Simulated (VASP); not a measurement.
# GaP (P6_3mc) in VASP: settings compared

Aim: see how the results for GaP move with the level of theory and the settings. Levels: LDA, PBEsol, PBE, PW91. Tasks: relaxation of cell and atoms, single point.

All numbers are computed with VASP 6.6.1; they aren't measurements. Logs are shortened: lines on timing, memory, paths and dates and some standing lists are left out, and cuts for length are marked.

### Step 1. The structure

The structure is hexagonal, space group P6_3mc (No. 186). Conventional cell: a = 3.842 Å, b = 3.842 Å, c = 6.333 Å, α = 90.00°, β = 90.00°, γ = 120.00°. Ga (site symmetry 3m) is surrounded by 4 P at 2.36 to 2.37 Å. P (site symmetry 3m) has 4 Ga at 2.36 to 2.37 Å as nearest neighbours.

Measurements of this composition are mostly on another form, of space group No. 216.

### Step 2. Relaxation of cell and atoms, LDA

Input file INCAR:

```
PREC = Accurate ; ENCUT = 600
EDIFF = 1E-6 ; ISMEAR = -1
SIGMA = 0.05 ; LREAL = F
LASPH = T ; NELM = 80
ALGO = Normal ; ISIF = 3
LWAVE = F ; LCHARG = F
IBRION = 2 ; NSW = 40
EDIFFG = -0.01
```

Input file KPOINTS:

```
Automatic mesh
0
Gamma
  8 8 4
```

Input file POSCAR:

```
GaP
1.0
    3.8417188846      0.0000000000      0.0000000000
   -1.9208594423      3.3270261483      0.0000000000
    0.0000000000      0.0000000000      6.3329327300
Ga P
2 2
Direct
    0.3333333333      0.6666666667      0.0000544900
    0.6666666667      0.3333333333      0.5000544900
    0.3333333333      0.6666666667      0.3739455100
    0.6666666667      0.3333333333      0.8739455100
```

Potentials or basis: VASP PAW LDA potentials, release 64 (Ga_d, P).

The run is started by

```
$ cat potpaw_LDA.64/Ga_d/POTCAR potpaw_LDA.64/P/POTCAR > POTCAR
$ mpirun -np 1 vasp_std > vasp.out
```

OUTCAR:

```text
PREC = Accurate
   ENCUT = 600
   EDIFF = 1E-6
   ISMEAR = -1
   LREAL = F
   LASPH = T
   NELM = 80
   ISIF = 3
   IBRION = 2
   NSW = 40
   EDIFFG = -0.01

 ion  position               nearest neighbor table
   1  0.333  0.667  0.000-   4 2.36   4 2.36   4 2.36   3 2.37
   2  0.667  0.333  0.500-   3 2.36   3 2.36   3 2.36   4 2.37
   3  0.333  0.667  0.374-   2 2.36   2 2.36   2 2.36   1 2.37
   4  0.667  0.333  0.874-   1 2.36   1 2.36   1 2.36   2 2.37

  LATTYP: Found a hexagonal cell.
 ALAT       =     3.8417188846
 C/A-ratio  =     1.6484633364

  Lattice vectors:

 A1 = (   3.8417188846,   0.0000000000,   0.0000000000)
 A2 = (  -1.9208594423,   3.3270261483,   0.0000000000)
 A3 = (   0.0000000000,   0.0000000000,   6.3329327300)

Analysis of symmetry for initial positions (statically):
=====================================================================
 Subroutine PRICEL returns:
 Original cell was already a primitive cell.

 Routine SETGRP: Setting up the symmetry group for a
 hexagonal supercell.

 Subroutine GETGRP returns: Found 12 space group operations
 (whereof  6 operations were pure point group operations)
 out of a pool of 24 trial point group operations.

The static configuration has the point symmetry C_3v.
 The point group associated with its full space group is C_6v.

Analysis of symmetry for dynamics (positions and initial velocities):
=====================================================================
 Subroutine PRICEL returns:
 Original cell was already a primitive cell.

 Routine SETGRP: Setting up the symmetry group for a
 hexagonal supercell.

 Subroutine GETGRP returns: Found 12 space group operations
 (whereof  6 operations were pure point group operations)
 out of a pool of 24 trial point group operations.

The dynamic configuration has the point symmetry C_3v.
 The point group associated with its full space group is C_6v.

 Subroutine INISYM returns: Found 12 space group operations
 (whereof  6 operations are pure point group operations),
 and found     1 'primitive' translations

----------------------------------------------------------------------------------------

                                     Primitive cell

  volume of cell :      80.9444

  direct lattice vectors                    reciprocal lattice vectors
     3.841718885  0.000000000  0.000000000     0.260300150  0.150284361  0.000000000
    -1.920859442  3.327026148  0.000000000     0.000000000  0.300568723  0.000000000
     0.000000000  0.000000000  6.332932730     0.000000000  0.000000000  0.157904725

  length of vectors
     3.841718885  3.841718885  6.332932730     0.300568723  0.300568723  0.157904725

  position of ions in fractional coordinates (direct lattice)
     0.333333333  0.666666667  0.000054490
     0.666666667  0.333333333  0.500054490
     0.333333333  0.666666667  0.373945510
     0.666666667  0.333333333  0.873945510

  ion indices of the primitive-cell ions
   primitive index   ion index
                 1           1
                 2           2
                 3           3
                 4           4

----------------------------------------------------------------------------------------

 KPOINTS: Automatic mesh

Automatic generation of k-mesh.
 Grid dimensions read from file:
 generate k-points for:    8    8    4

 Generating k-lattice:

  Cartesian coordinates                     Fractional coordinates (reciprocal lattice)
     0.032537519  0.018785545  0.000000000     0.125000000 -0.000000000  0.000000000
     0.000000000  0.037571090  0.000000000     0.000000000  0.125000000  0.000000000
     0.000000000  0.000000000  0.039476181     0.000000000  0.000000000  0.250000000

  Length of vectors
     0.037571090  0.037571090  0.039476181

  Shift w.r.t. Gamma in fractional coordinates (k-lattice)
     0.000000000  0.000000000  0.000000000

 Subroutine IBZKPT returns following result:
 ===========================================

 Found     30 irreducible k-points:

 Following reciprocal coordinates:
            Coordinates               Weight
  0.000000  0.000000  0.000000      1.000000
  0.125000  0.000000  0.000000      6.000000
  0.250000  0.000000  0.000000      6.000000
  0.375000  0.000000  0.000000      6.000000
  0.500000  0.000000  0.000000      3.000000
  0.125000  0.125000  0.000000      6.000000
[... 16 lines left out ...]
  0.250000  0.000000  0.500000      6.000000
  0.375000  0.000000  0.500000      6.000000
 [... further k-points ...]
   k-points           NKPTS =     30   k-points in BZ     NKDIM =     30   number of bands    NBANDS=     22
   number of dos      NEDOS =    301   number of ions     NIONS =      4
   total plane-waves  NPLWV =  55296
   dimension x,y,z NGX =    32 NGY =   32 NGZ =   54
   dimension x,y,z NGXF=    64 NGYF=   64 NGZF=  108
   ions per type =               2   2
   NGX,Y,Z   is equivalent  to a cutoff of  13.85, 13.85, 14.18 a.u.
   NGXF,Y,Z  is equivalent  to a cutoff of  27.70, 27.70, 28.35 a.u.
 SYSTEM =  unknown system
   PREC   = accura    normal or accurate (medium, high low for compatibility)
   ISTART =      0    job   : 0-new  1-cont  2-samecut
   ICHARG =      2    charge: 1-file 2-atom 10-const
   ISPIN  =      1    spin polarized calculation?
   LNONCOLLINEAR =      F non collinear calculations
   LSORBIT =      F    spin-orbit coupling
   LASPH  =      T    aspherical Exc in radial PAW
   ENCUT  =  600.0 eV  44.10 Ry    6.64 a.u.   7.67  7.67 12.65*2*pi/ulx,y,z
   NELM   =     80;   NELMIN=  2; NELMDL= -5     # of ELM steps
   EDIFF  = 0.1E-05   stopping-criterion for ELM
   LREAL  =      F    real-space projection
   EDIFFG = -.1E-01   stopping-criterion for IOM
   NSW    =     40    number of steps for IOM
   IBRION =      2    ionic relax: 0-MD 1-quasi-New 2-CG
   NFREE  =      1    steps in history (QN), initial steepest desc. (CG)
   ISIF   =      3    stress and relaxation
   ISYM   =      2    0-nonsym 1-usesym 2-fastsym
   POTIM  = 0.5000    time-step for ionic-motion
   TEBEG  =    0.0;   TEEND  =   0.0 temperature during run
   PSTRESS=    0.0 pullay stress
   NELECT =      36.0000    total number of electrons
   NUPDOWN=      -1.0000    fix difference up-down
   EMIN   =  10.00;   EMAX   =-10.00  energy-range for DOS
   EFERMI =   0.00;   METHOD = LEGACY
   ISMEAR =    -1;   SIGMA  =   0.05  broadening in eV -4-tet -1-fermi 0-gaus
   EFERMI_NEDOS =   21; number of points for ismear=-14 and -15
   IALGO  =     38    algorithm
   IMIX   =      4    mixing-type and parameters
     AMIX     =   0.40;   BMIX     =  1.00
     AMIX_MAG =   1.60;   BMIX_MAG =  1.00
  volume/ion in A,a.u.               =      20.24       136.56
  Fermi-wavevector in a.u.,A,eV,Ry     =   1.249626  2.361451 21.246389  1.561566
  Thomas-Fermi vector in A             =   2.383658
   LORBIT       =      0    0 simple, 1 ext, 2 COOP (PROOUT), +10 PAW based schemes
   GGA     = CA    functional components
   LHFCALC =     F    Hartree Fock is set to
   AEXX    =    0.0000 exact exchange contribution
   IVDW    =     0    specifies the selected vdW correction
   LEPSILON=     F    determine dielectric tensor
   LRPA    =     F    only Hartree local field effects (RPA)
 conjugate gradient relaxation of ions
 non-spin polarized calculation
  energy-cutoff  :      600.00
  volume of cell :       80.94
 maximum number of plane-waves:      2743
 NGX is ok and might be reduce to    32
   NGX = 15   NGY = 15   NGZ = 25

--------------------------------------- Ionic step        1  -------------------------------------------

 number of electron      36.0000003 magnetization

 Free energy of the ion-electron system (eV)
  ---------------------------------------------------
  ext. energy  EPLUGINS =         0.00000000
  ---------------------------------------------------
  free energy    TOTEN  =       -20.84805067 eV

  energy without entropy =      -20.84805056  energy(sigma->0) =      -20.84805062

------------------------ aborting loop because EDIFF is reached ----------------------------------------

  FORCE on cell =-STRESS in cart. coord.  units (eV):
  Direction    XX          YY          ZZ          XY          YZ          ZX
  --------------------------------------------------------------------------------------
  -------------------------------------------------------------------------------------
  Total       -1.4372944     -1.4372944     -1.4361087      0.0000000      0.0000000      0.0000000
  in kB      -28.4491726    -28.4491726    -28.4257034      0.0000000      0.0000000      0.0000000
  external PRESSURE =     -28.4413496 kB  Pullay stress =       0.0000000 kB
[... 61 lines left out ...]
  energy  without entropy=      -20.8607271625  energy(sigma->0) =      -20.86072721

--------------------------------------- Ionic step        3  -------------------------------------------

 number of electron      35.9999994 magnetization

 Free energy of the ion-electron system (eV)
  ---------------------------------------------------
  ext. energy  EPLUGINS =         0.00000000
  ---------------------------------------------------
  free energy    TOTEN  =       -20.87003696 eV

  energy without entropy =      -20.87003688  energy(sigma->0) =      -20.87003692

 E-fermi :   5.5718     XC(G=0): -10.3012

 val. band max:        4.9404805213   @ k =   0.0000   0.0000   0.0000
 cond. band min:       6.2315485987   @ k =   0.0000   0.0000   0.0000
 fundamental gap:      1.2910680774
 Fermi energy:         5.5717878525

 k-point     1 :       0.0000    0.0000    0.0000
  band No.  band energies     occupation
      1     -10.0200      2.00000
      2      -9.9336      2.00000
      3      -9.9282      2.00000
      4      -9.9282      2.00000
      5      -9.9128      2.00000
      6      -9.9128      2.00000
[... 574 lines left out ...]
      6      -9.8895      2.00000
[... 14 lines left out ...]
     21       8.2956      0.00000
     22       8.2956      0.00000

 [... further k-points ...]

------------------------ aborting loop because EDIFF is reached ----------------------------------------

  FORCE on cell =-STRESS in cart. coord.  units (eV):
  Direction    XX          YY          ZZ          XY          YZ          ZX
  --------------------------------------------------------------------------------------
  -------------------------------------------------------------------------------------
  Total       -0.0116961     -0.0116961     -0.0041776      0.0000000      0.0000000      0.0000000
  in kB       -0.2388913     -0.2388913     -0.0853266      0.0000000      0.0000000      0.0000000
  external PRESSURE =      -0.1877031 kB  Pullay stress =       0.0000000 kB
[... 19 lines left out ...]
  FREE ENERGIE OF THE ION-ELECTRON SYSTEM (eV)
  ---------------------------------------------------
  free  energy   TOTEN  =       -20.8700369573 eV

  energy  without entropy=      -20.8700368773  energy(sigma->0) =      -20.87003692

 reached required accuracy - stopping structural energy minimisation
```

It took 3.1 min on 1 thread of Intel Xeon Platinum 8375C at 2.90GHz (Ice Lake), shared host; peak memory 0.22 GiB.

Results:

```
Free energy                            : -20.8700 eV
Relaxed volume                         : 19.61 Å³/atom
Relaxed cell                           : a = 3.802 Å, b = 3.802 Å, c = 6.267 Å, α = 90.00°, β = 90.00°, γ = 120.00°
Space group after relaxing (to 0.05 Å) : P6_3mc (No. 186)
Energy gained by relaxing              : 5.5 meV/atom
Ionic steps                            : 3
Pressure after relaxing                : 0.0 GPa
Largest force after relaxing           : 0.008 eV/Å
Band gap on the k mesh                 : 1.29 eV, direct
```

Forces in eV/Å, atoms in the order of the input:
```
Ga   0.000  0.000  0.008
Ga   0.000  0.000  0.008
P    0.000  0.000 -0.008
P    0.000  0.000 -0.008
```

The path:
```
step  energy change (eV)  largest force (eV/Å)  pressure (GPa)  volume (Å³)
   1              0.0000                0.0077           -2.84        80.94
   2             -0.0127                0.0194            1.92        76.81
   3             -0.0220                0.0075           -0.02        78.44
```

Final structure:
```
CELL_PARAMETERS angstrom
3.80172 0.00000 0.00000
-1.90086 3.29238 0.00000
0.00000 0.00000 6.26704
ATOMIC_POSITIONS crystal
Ga 0.33333 0.66667 0.00002
Ga 0.66667 0.33333 0.50002
P 0.33333 0.66667 0.37398
P 0.66667 0.33333 0.87398
```

### Step 3. Relaxation of cell and atoms, PBEsol

Input file INCAR:

```
PREC = Accurate ; ENCUT = 600
EDIFF = 1E-6 ; ISMEAR = -1
SIGMA = 0.05 ; LREAL = False
LASPH = True ; NELM = 100
ALGO = Normal ; ISIF = 3
LWAVE = False ; LCHARG = False
GGA = PS ; IBRION = 2
NSW = 60 ; EDIFFG = -0.005
```

Input file KPOINTS:

```
regular mesh
0
Gamma
  8 8 4
```

POSCAR is that of step 2.

Potentials or basis: VASP PAW PBE potentials, release 64 (Ga_d, P).

The run is started by

```
$ cat potpaw_PBE.64/Ga_d/POTCAR potpaw_PBE.64/P/POTCAR > POTCAR
$ mpirun -np 1 vasp_std > vasp.out
```

It took 5.2 min on 1 thread of Intel Xeon Platinum 8375C at 2.90GHz (Ice Lake), shared host; peak memory 0.26 GiB.

It converged, with:

* Free energy: -19.8118 eV
* Relaxed volume: 20.08 Å³/atom
* Relaxed cell: a = 3.832 Å, b = 3.832 Å, c = 6.316 Å, α = 90.00°, β = 90.00°, γ = 120.00°
* Space group after relaxing (to 0.05 Å): P6_3mc (No. 186)
* Energy gained by relaxing: 0.3 meV/atom
* Ionic steps: 6
* Pressure after relaxing: 0.0 GPa
* Band gap on the k mesh: 1.29 eV, direct

Step by step:
```csv
step,energy change (eV),largest force (eV/Å),pressure (GPa),volume (Å³)
1,0.0000,0.0029,-0.78,80.94
2,-0.0004,0.0035,0.52,79.80
3,-0.0013,0.0001,-0.04,80.36
4,-0.0013,0.0005,0.04,80.31
5,-0.0013,0.0002,-0.05,80.33
6,-0.0013,0.0006,0.00,80.33
```

Final structure:
```
Ga P
1.0
     3.83222    0.00000    0.00000
    -1.91611    3.31880    0.00000
     0.00000    0.00000    6.31615
Ga P
2 2
Direct
  0.33333 0.66667 0.00005
  0.66667 0.33333 0.50005
  0.33333 0.66667 0.37395
  0.66667 0.33333 0.87395
```

Levels at points of the mesh, in eV from the valence-band top:
| k point | band 16 | band 17 | band 18 | band 19 | band 20 | band 21 |
| --- | --- | --- | --- | --- | --- | --- |
| (0.00, 0.00, 0.00) | -0.19 | 0.00 | 0.00 | 1.29 | 1.83 | 3.58 |
| (0.50, 0.00, 0.00) | -2.81 | -2.55 | -1.23 | 1.40 | 2.82 | 3.70 |
| (0.00, 0.00, 0.50) | -0.72 | -0.72 | -0.72 | 2.08 | 2.08 | 4.35 |
| (0.50, 0.00, 0.50) | -2.23 | -2.15 | -2.15 | 1.59 | 1.59 | 2.92 |

Caveat: the PAW data sets were made with another functional, which shifts forces and pressure a little. PBEsol gaps usually lie below the measured ones, often by a third to a half.

### Step 4. Single point, PBE

Input file INCAR:

```
PREC     = Accurate       # precision mode
ENCUT    = 520            # plane-wave cutoff, eV
EDIFF    = 1E-6           # SCF threshold, eV
ISMEAR   = 0              # smearing method
SIGMA    = 0.011          # smearing width, eV
LREAL    = False          # projectors in reciprocal space
LASPH    = True           # aspherical terms in the spheres
NELM     = 80             # most SCF steps
ALGO     = Fast           # electronic algorithm
ISIF     = 2              # what is computed and relaxed
LWAVE    = False          # write WAVECAR
LCHARG   = False          # write CHGCAR
GGA      = PE             # functional
```

KPOINTS is that of step 3.

POSCAR is that of step 3.

The run is started by

```
$ cat potpaw_PBE.64/Ga_d/POTCAR potpaw_PBE.64/P/POTCAR > POTCAR
$ mpirun -np 1 vasp_std > vasp.out
```

Wall time 88 s (1 thread of Intel Xeon Platinum 8488C (Sapphire Rapids), shared host); peak memory 0.21 GiB.

It converged, with:

```
Free energy            : -18.1975 eV
Pressure               : 2.6 GPa
Band gap on the k mesh : 1.37 eV, direct
```

Forces on the atoms (eV/Å):
```
Ga   0.000  0.000  0.002
Ga   0.000  0.000  0.002
P    0.000  0.000 -0.002
P    0.000  0.000 -0.002
```

Levels at points of the mesh, in eV from the valence-band top:
```
           k point  band 14  band 15  band 16  band 17  band 18  band 19  band 20  band 21  band 22
(0.00, 0.00, 0.00)    -1.24    -1.24    -0.18     0.00     0.00     1.37     1.84     3.65     3.68
(0.50, 0.00, 0.00)    -5.67    -4.20    -2.75    -2.47    -1.21     1.52     2.87     3.80     4.63
(0.00, 0.00, 0.50)    -4.02    -0.70    -0.70    -0.70    -0.70     2.14     2.14     4.42     4.42
(0.50, 0.00, 0.50)    -6.71    -2.18    -2.18    -2.11    -2.11     1.69     1.69     3.04     3.04
```

(Part 1 of 2 ends here.)
